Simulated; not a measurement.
**What a change of settings does to a run on CuCl**

The cell is the one relaxed in the Materials Project (mp-571386), not relaxed further here; entries there can be hypothetical. The listed cell was then made from it by scaling, straining or moving an atom.

First run: DFT, r2SCAN, all-electron LAPW, scalar-relativistic.

Command: `dft run input.yaml --threads 1 --pin off --max-ram 2048MiB --backend cpu --events-out ev --progress --plain --runs-dir out` The run took 5 s on 1 thread of Intel(R) Xeon(R) 6975P-C (Granite Rapids), on a shared host, peak memory 0.38 GiB.

```yaml
crystal:
  lattice:
    - [0.0, 2.5812055667, 2.5812055667]
    - [2.5812055667, 0.0, 2.5812055667]
    - [2.5812055667, 2.5812055667, 0.0]
  atoms:
    - { symbol: Cu, position: [0.0, 0.0, 0.0] }
    - { symbol: Cl, position: [0.5, 0.5, 0.5] }
kpoints:
  mp_grid: { grid: [9, 9, 9] }
scf:
  occupations: { method: fermi_dirac, width: 0.02 }
hamiltonian:
  xc: r2scan
  pseudopotentials: { kind: all_electron, lapw: { basis_error: 0.0005 } }
output:
  forces: true
  stress: true
  eigenvalues: true
```

Result: converged; pressure -2.87 GPa; gap on the k mesh 0.79 eV (the mesh can miss the band edges); 7 SCF iterations.

A second run of a changed input logged this at its end:

```
  Basis errors (estimates in eV, not in F): energy 2.8e-4 per atom: plane waves 2.6e-4 (1.4e-4 summed), levels above the bands 4.4e-177, relativity 5.5e-8, radial functions 1.5e-5, core shells 4.9e-12; eigenvalues (radial functions only) 1.6e-6; not estimated: angular momenta, meshes, grids; target (lapw.basis_error) 5.0e-4; muffin-tin radii Cl 1.173 Å, Cu 1.408 Å
--- Forces (eV/Å), atoms counted from 1 ---
  atom   1  Cu     0.00000000     0.00000000    -0.00000000
  atom   2  Cl     0.00000000    -0.00000000     0.00000000
  max |Σ_I F_I| component: 2.28e-30 eV/Å
--- Stress (GPa, compression-positive) ---
       -3.774585       0.000000      -0.000000
        0.000000      -3.774585      -0.000000
       -0.000000      -0.000000      -3.774585
  P = ⅓ Tr σ = -3.7746 GPa (-37.746 kbar)
--- Band table (eV; the first three rows and the last of 35) ---
  k-point 0: bands = ["-243.0469", "-179.8053", "-179.8053", "-179.8053", "-105.7737", "-61.6503", "-61.6503", "-61.6503", "-8.3752", "5.7095", "5.7095", "5.7095", "9.8318", "9.8318", "9.9535", "9.9535", "9.9535", "10.1333", "19.0910", "19.0910", "19.0910"]
  k-point 1: bands = ["-243.0469", "-179.8053", "-179.8053", "-179.8053", "-105.7737", "-61.6504", "-61.6504", "-61.6504", "-8.2980", "5.0838", "5.6114", "5.6114", "9.9422", "9.9422", "9.9840", "10.0136", "10.0136", "10.8050", "18.1797", "19.0012", "19.0012"]
  k-point 2: bands = ["-243.0469", "-179.8053", "-179.8052", "-179.8052", "-105.7737", "-61.6507", "-61.6504", "-61.6504", "-8.0925", "3.9004", "5.3867", "5.3867", "10.0616", "10.0731", "10.0731", "10.3002", "10.3002", "12.0624", "16.8960", "17.9589", "17.9589"]
  k-point 34: bands = ["-243.0461", "-179.8053", "-179.8053", "-179.8052", "-105.7737", "-61.6509", "-61.6508", "-61.6506", "-7.4138", "3.2873", "3.7670", "4.2283", "10.1109", "10.1338", "10.1978", "10.2890", "10.3793", "12.9537", "16.4707", "16.8167", "17.8109"]
Occupation matrices written to <dir>
```

**Question.** What was wrong with the input?

**Answer.** An enormous or negative U, by this change (others could give a like log):
```diff
@@ -11,7 +11,9 @@
 scf:
   occupations: { method: fermi_dirac, width: 0.02 }
+  max_iter: 80
 hamiltonian:
   xc: r2scan
   pseudopotentials: { kind: all_electron, lapw: { basis_error: 0.0005 } }
+  hubbard: { sites: [{ species: Cu, l: d, u_eff: -5.0 }] }
 output:
   forces: true
```
